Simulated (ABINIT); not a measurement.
# NbRu (P4/mmm) in ABINIT: further runs

The runs below take NbRu through single point, with PBEsol.

All numbers are computed with ABINIT 10.8.3 (patched build); they aren't measurements. Logs are shortened: lines on timing, memory, paths and dates and some standing lists are left out, and cuts for length are marked. The log counts tension as positive stress, the text compression.

### 1 The cell of the first run

The structure is tetragonal, space group P4/mmm (No. 123). The conventional cell has a = 3.000 Å, b = 3.000 Å, c = 3.380 Å, α = 90.00°, β = 90.00°, γ = 90.00°. Ru (site symmetry 4/mmm) is surrounded by 8 Nb at 2.71 Å and 4 Ru at 3.00 Å. Around Nb (site symmetry 4/mmm) lie 8 Ru at 2.71 Å and 4 Nb at 3.00 Å.

### 2 Single point, PBEsol, 15.21 Å³/atom (shear strain of 0 %)

The input, run.abi:

```
# Pseudopotentials
pp_dirpath "./"
pseudos "Ru.GGA_PBE-JTH.xml, Nb.GGA_PBE-JTH.xml"

# Structure
acell 5.6691783739 5.6691783739 6.3872743012
rprim
     1.0000000000     0.0000000000     0.0000000000
     0.0000000000     1.0000000000     0.0000000000
     0.0000000000     0.0000000000     1.0000000000
ntypat 2
znucl 44 41
natom 2
typat 1 2
xred
     0.5000000000     0.5000000000     0.5000000000
     0.0000000000     0.0000000000     0.0000000000

# Plane-wave basis
ecut 435.382180 eV
pawecutdg 32.0
pawxcdev 0

# k points
kptopt 1
ngkpt 9 9 8
nshiftk 1
shiftk 0.0 0.0 0.0

# Exchange and correlation
ixc -116133

# Bands and occupations
nband 19
occopt 3
tsmear 0.05 eV

# SCF cycle
nstep 100
tolvrs 1.0e-9

# Output
iomode 3
prtwf 0
prtden 0
prteig 0
prtebands 0
```

Potentials or basis: JTH PAW PBE v2.0.

Command:

```bash
$ abinit run.abi > log 2>&1
```

run.abo:

```text
.Version 10.8.3 of ABINIT
 Symmetries : space group P4/m m m (#123); Bravais tP (primitive tetrag.)
================================================================================
 Values of the parameters that define the memory need of the present run
     intxc =       0    ionmov =       0      iscf =      17    lmnmax =      18
     lnmax =       6     mgfft =      24  mpssoang =       3    mqgrid =    3001
     natom =       2  nloc_mem =       2    nspden =       1   nspinor =       1
    nsppol =       1      nsym =      16    n1xccc =       1    ntypat =       2
    occopt =       3   xclevel =       2
       mpw =         637          nfft =       13824          nkpt =          75
 PAW method is used; the additional fine FFT grid is defined by:
   mgfftf=        36    nfftf =     32400
================================================================================
================================================================================

--------------------------------------------------------------------------------
------------- Echo of variables that govern the present computation ------------
--------------------------------------------------------------------------------
 -outvars: echo values of preprocessed input variables --------
            acell      5.6691783739E+00  5.6691783739E+00  6.3872743012E+00 Bohr
              amu      1.01070000E+02  9.29063800E+01
             ecut      1.60000000E+01 Hartree
                       outvar_i_n : Printing only first  50 k-points.
              ixc     -116133
                       outvar_i_n : Printing only first  50 k-points.
         kptrlatt        9    0    0      0    9    0      0    0    8
          kptrlen      5.10226054E+01
            natom           2
            nband          19
            ngfft          24      24      24
          ngfftdg          30      30      36
             nkpt          75
            nstep         100
             nsym          16
           ntypat           2
                       prtocc : prtvol=0, do not print more k-points.
           occopt           3
        pawecutdg      3.20000000E+01 Hartree
         pawxcdev           0
           prtden           0
        prtebands           0
           prteig           0
            prtwf           0
          spgroup         123
           tolvrs      1.00000000E-09
           tsmear      1.83746611E-03 Hartree
            typat      1  2
           useylm           1
                       outvars : Printing only first  50 k-points.
           xangst      1.4999999990E+00  1.4999999990E+00  1.6899999988E+00
                       0.0000000000E+00  0.0000000000E+00  0.0000000000E+00
            xcart      2.8345891870E+00  2.8345891870E+00  3.1936371506E+00
                       0.0000000000E+00  0.0000000000E+00  0.0000000000E+00
             xred      5.0000000000E-01  5.0000000000E-01  5.0000000000E-01
                       0.0000000000E+00  0.0000000000E+00  0.0000000000E+00
            znucl       44.00000   41.00000

================================================================================

 chkinp: Checking input parameters for consistency.

================================================================================
== DATASET  1 ==================================================================

--- !DatasetInfo
iteration_state: {dtset: 1, }
dimensions: {natom: 2, nkpt: 75, mband: 19, nsppol: 1, nspinor: 1, nspden: 1, mpw: 637, }
cutoff_energies: {ecut:  16.0, pawecutdg:  32.0, }
electrons: {nelect:   2.90000000E+01, charge:   0.00000000E+00, occopt:   3.00000000E+00, tsmear:   1.83746611E-03, }
meta: {optdriver: 0, ionmov: 0, optcell: 0, iscf: 17, paral_kgb: 0, }
...

 Real(R)+Recip(G) space primitive vectors, cartesian coordinates (Bohr,Bohr^-1):
 R(1)=  5.6691784  0.0000000  0.0000000  G(1)=  0.1763924  0.0000000  0.0000000
 R(2)=  0.0000000  5.6691784  0.0000000  G(2)=  0.0000000  0.1763924  0.0000000
 R(3)=  0.0000000  0.0000000  6.3872743  G(3)=  0.0000000  0.0000000  0.1565613
 Unit cell volume ucvol=  2.0528434E+02 bohr^3
 Angles (23,13,12)=  9.00000000E+01  9.00000000E+01  9.00000000E+01 degrees

 Coarse grid specifications (used for wave-functions):

 getcut: wavevector=  0.0000  0.0000  0.0000  ngfft=  24  24  24
         ecut(hartree)=     16.000   => boxcut(ratio)=   2.08675

 Fine grid specifications (used for densities):

 getcut: wavevector=  0.0000  0.0000  0.0000  ngfft=  30  30  36
         ecut(hartree)=     32.000   => boxcut(ratio)=   2.07807

--- Pseudopotential description ------------------------------------------------
- pspini: atom type   1  psp file is ./Ru.GGA_PBE-JTH.xml
 Pseudopotential format is: paw10
 basis_size (lnmax)=  6 (lmn_size= 18), orbitals=   0   0   1   1   2   2
 Spheres core radius: rc_sph= 2.21046734
 Shapefunction is SIN type: shapef(r)=[sin(pi*r/rshp)/(pi*r/rshp)]**2
 Radius for shape functions =  2.00219127
 Compensation charge density is not taken into account in XC energy/potential

- pspini: atom type   2  psp file is ./Nb.GGA_PBE-JTH.xml
 Pseudopotential format is: paw10
 basis_size (lnmax)=  6 (lmn_size= 18), orbitals=   0   0   1   1   2   2
 Spheres core radius: rc_sph= 2.22094190
 Shapefunction is BESSEL type: shapef(r,l)=aa(1,l)*jl(q(1,l)*r)+aa(2,l)*jl(q(2,l)*r)
 Radius for shape functions =  1.90969629
 Compensation charge density is not taken into account in XC energy/potential

   1.38674105E+03                                ecore*ucvol(ha*bohr**3)
--------------------------------------------------------------------------------

================================================================================

--- !BeginCycle
iteration_state: {dtset: 1, }
solver: {iscf: 17, nstep: 100, nline: 4, wfoptalg: 10, }
tolerances: {tolvrs: 1.00E-09, }
...

     iter   Etot(hartree)      deltaE(h)  residm     nres2
 ETOT  1  -152.36914654590    -1.524E+02 3.729E+00 6.747E+00
 ETOT  2  -153.24487801000    -8.757E-01 8.339E-02 3.779E+00
 ETOT  3  -153.23843725994     6.441E-03 5.613E-02 6.601E+00
 ETOT  4  -153.22409229298     1.434E-02 1.034E-02 4.380E-01
 ETOT  5  -153.22435476299    -2.625E-04 5.419E-03 1.738E-01
 ETOT  6  -153.22391013454     4.446E-04 1.171E-03 4.833E-03
 ETOT  7  -153.22390552880     4.606E-06 5.185E-03 4.878E-04
 ETOT  8  -153.22390570605    -1.773E-07 2.530E-04 1.271E-04
 ETOT  9  -153.22390519348     5.126E-07 7.694E-04 4.249E-06
 ETOT 10  -153.22390519865    -5.171E-09 9.490E-05 3.067E-07
 ETOT 11  -153.22390519782     8.308E-10 3.005E-04 1.008E-07
 ETOT 12  -153.22390519759     2.226E-10 8.390E-05 3.133E-09
 ETOT 13  -153.22390519760    -2.643E-12 1.842E-04 3.449E-10

 At SCF step   13       nres2   =  3.45E-10 < tolvrs=  1.00E-09 =>converged.

 Cartesian components of stress tensor (hartree/bohr^3)
  sigma(1 1)= -1.75155997E-04  sigma(3 2)=  0.00000000E+00
  sigma(2 2)= -1.75155997E-04  sigma(3 1)=  0.00000000E+00
  sigma(3 3)= -1.00081921E-04  sigma(2 1)=  0.00000000E+00

--- !ResultsGS
iteration_state: {dtset: 1, }
comment   : Summary of ground state results
lattice_vectors:
- [  5.6691784,   0.0000000,   0.0000000, ]
- [  0.0000000,   5.6691784,   0.0000000, ]
- [  0.0000000,   0.0000000,   6.3872743, ]
lattice_lengths: [   5.66918,    5.66918,    6.38727, ]
lattice_angles: [ 90.000,  90.000,  90.000, ] # degrees, (23, 13, 12)
lattice_volume:   2.0528434E+02
convergence: {deltae: -2.643E-12, res2:  3.449E-10, residm:  1.842E-04, diffor: null, }
etotal    :  -1.53223905E+02
entropy   :   0.00000000E+00
fermie    :   5.59972591E-01
cartesian_stress_tensor: # hartree/bohr^3
- [ -1.75155997E-04,   0.00000000E+00,   0.00000000E+00, ]
- [  0.00000000E+00,  -1.75155997E-04,   0.00000000E+00, ]
- [  0.00000000E+00,   0.00000000E+00,  -1.00081921E-04, ]
pressure_GPa:   4.4170E+00
xred      :
- [  5.0000E-01,   5.0000E-01,   5.0000E-01, Ru]
- [  0.0000E+00,   0.0000E+00,   0.0000E+00, Nb]
cartesian_forces: # hartree/bohr
- [ -0.00000000E+00,  -0.00000000E+00,  -0.00000000E+00, ]
- [ -0.00000000E+00,  -0.00000000E+00,  -0.00000000E+00, ]
force_length_stats: {min:   0.00000000E+00, max:   0.00000000E+00, mean:   0.00000000E+00, }
...

 Integrated electronic density in atomic spheres:
 ------------------------------------------------
 Atom  Sphere_radius  Integrated_density
    1        2.21047         13.77405770
    2        2.22094         10.16380831

================================================================================

 ----iterations are completed or convergence reached----

 Mean square residual over all n,k,spin=   56.447E-08; max=  18.419E-05
 reduced coordinates (array xred) for    2 atoms
       0.500000000000      0.500000000000      0.500000000000
       0.000000000000      0.000000000000      0.000000000000
 rms dE/dt=  0.0000E+00; max dE/dt=  0.0000E+00; dE/dt below (all hartree)
    1       0.000000000000      0.000000000000      0.000000000000
    2       0.000000000000      0.000000000000      0.000000000000

 cartesian coordinates (angstrom) at end:
    1      1.49999999898839     1.49999999898839     1.68999999884420
    2      0.00000000000000     0.00000000000000     0.00000000000000

 cartesian forces (hartree/bohr) at end:
    1     -0.00000000000000    -0.00000000000000    -0.00000000000000
    2     -0.00000000000000    -0.00000000000000    -0.00000000000000
 frms,max,avg= 0.0000000E+00 0.0000000E+00   0.000E+00  0.000E+00  0.000E+00 h/b

 cartesian forces (eV/Angstrom) at end:
    1     -0.00000000000000    -0.00000000000000    -0.00000000000000
    2     -0.00000000000000    -0.00000000000000    -0.00000000000000
 frms,max,avg= 0.0000000E+00 0.0000000E+00   0.000E+00  0.000E+00  0.000E+00 e/A
 length scales=  5.669178373900  5.669178373900  6.387274301200 bohr
              =  2.999999997977  2.999999997977  3.379999997688 angstroms
 Fermi (or HOMO) energy (hartree) =   0.55997   Average Vxc (hartree)=  -0.48209
 Eigenvalues (hartree) for nkpt=  75  k points:
 kpt#   1, nband= 19, wtk=  0.00154, kpt=  0.0000  0.0000  0.0000 (reduced coord)
  -2.11531   -1.46835   -1.01548   -1.01117   -1.01117   -0.58597   -0.57872   -0.57872
   0.28288    0.34082    0.35088    0.47267    0.47267    0.51047    0.56894    0.62304
   0.70131    0.70875    0.70875
      occupation numbers for kpt#   1
   2.00000    2.00000    2.00000    2.00000    2.00000    2.00000    2.00000    2.00000
   2.00000    2.00000    2.00000    2.00000    2.00000    2.00000    0.01508    0.00000
   0.00000    0.00000    0.00000
 prteigrs : prtvol=0 or 1, do not print more k-points.

--- !EnergyTerms
iteration_state     : {dtset: 1, }
comment             : Components of total free energy in Hartree
kinetic             :  2.48261410628676E+01
hartree             :  2.34430599401203E+01
xc                  : -1.05030512394572E+01
Ewald energy        : -1.30456459926921E+02
psp_core            :  6.75522097651325E+00
local_psp           : -8.82017621870185E+01
PAW spherical_terms :  2.09138759219015E+01
internal            : -1.53222975451994E+02
'-kT*entropy'       : -9.33465423887265E-04
total_energy        : -1.53223908917418E+02
total_energy_eV     : -4.16943496767088E+03
...

--- !EnergyTermsDC
iteration_state     : {dtset: 1, }
comment             : '"Double-counting" decomposition of free energy'
band_energy         : -1.10163973904915E+01
Ewald energy        : -1.30456459926921E+02
psp_core            :  6.75522097651325E+00
xc_dc               : -2.10307831652078E+01
PAW spherical_terms :  2.52544777393530E+00
internal            : -1.53222971732172E+02
'-kT*entropy'       : -9.33465423887265E-04
total_energy_dc     : -1.53223905197596E+02
total_energy_dc_eV  : -4.16943486644936E+03
...

--- !EnergyTermsWithPAWCore
iteration_state     : {dtset: 1, }
comment             : 'Components of total free energy, including PAW core contributions'
Total energy        : -8.34672549568356E+03
Total energy DC     : -8.34672549196374E+03
Total energy (eV)   : -2.27125971352223E+05
Total energy DC (eV): -2.27125971251001E+05
...

 Cartesian components of stress tensor (hartree/bohr^3)
  sigma(1 1)= -1.75155997E-04  sigma(3 2)=  0.00000000E+00
  sigma(2 2)= -1.75155997E-04  sigma(3 1)=  0.00000000E+00
  sigma(3 3)= -1.00081921E-04  sigma(2 1)=  0.00000000E+00

-Cartesian components of stress tensor (GPa)         [Pressure=  4.4170E+00 GPa]
- sigma(1 1)= -5.15326734E+00  sigma(3 2)=  0.00000000E+00
- sigma(2 2)= -5.15326734E+00  sigma(3 1)=  0.00000000E+00
- sigma(3 3)= -2.94451177E+00  sigma(2 1)=  0.00000000E+00

== END DATASET(S) ==============================================================
================================================================================

 -outvars: echo values of variables after computation  --------
            acell      5.6691783739E+00  5.6691783739E+00  6.3872743012E+00 Bohr
           etotal     -1.5322390520E+02
            fcart     -0.0000000000E+00 -0.0000000000E+00 -0.0000000000E+00
                      -0.0000000000E+00 -0.0000000000E+00 -0.0000000000E+00
           strten     -1.7515599690E-04 -1.7515599690E-04 -1.0008192095E-04
                       0.0000000000E+00  0.0000000000E+00  0.0000000000E+00
           xangst      1.4999999990E+00  1.4999999990E+00  1.6899999988E+00
                       0.0000000000E+00  0.0000000000E+00  0.0000000000E+00
             xred      5.0000000000E-01  5.0000000000E-01  5.0000000000E-01
                       0.0000000000E+00  0.0000000000E+00  0.0000000000E+00
 Calculation completed.
```

It took 24 s on 1 thread of Intel Xeon 6975P-C (Granite Rapids), shared host; peak memory 0.11 GiB.

Results:

| Quantity | Value |
| --- | --- |
| Free energy | -4169.4349 eV |
| Pressure | 4.4 GPa |
| Band gap on the k mesh | none (metal or under the smearing width) |
| Valence electrons inside the program's atomic spheres | Ru 13.77; Nb 10.16 |

Caveat: the PAW data sets were made with another functional, which shifts forces and pressure a little.

### 3 Single point, PBEsol, 15.21 Å³/atom (shear strain of -2 %)

Edit run.abi of step 2 so:

```diff
@@ -5,6 +5,6 @@
 # Structure
-acell 5.6691783739 5.6691783739 6.3872743012
+acell 5.6694618257 5.6694618257 6.3872743012
 rprim
-     1.0000000000     0.0000000000     0.0000000000
-     0.0000000000     1.0000000000     0.0000000000
+     0.9999500037    -0.0099995000     0.0000000000
+    -0.0099995000     0.9999500037     0.0000000000
      0.0000000000     0.0000000000     1.0000000000
@@ -17,2 +17,5 @@
      0.0000000000     0.0000000000     0.0000000000
+chkprim 0
+chksymtnons 0
+tolsym 1.0e-6
```

Potentials or basis: JTH PAW PBE v2.0.

Command:

```bash
$ abinit run.abi > log 2>&1
```

Run time: 33 s. Hardware: 1 thread of Intel Xeon 6975P-C (Granite Rapids), shared host; peak memory 0.13 GiB.

The run converged. Its results:

- Free energy: -4169.4326 eV
- Pressure: 4.5 GPa
- Band gap on the k mesh: none (metal or under the smearing width)
- Valence electrons inside the program's atomic spheres: Ru 13.78; Nb 10.16

Caveat: the PAW data sets were made with another functional, which shifts forces and pressure a little.
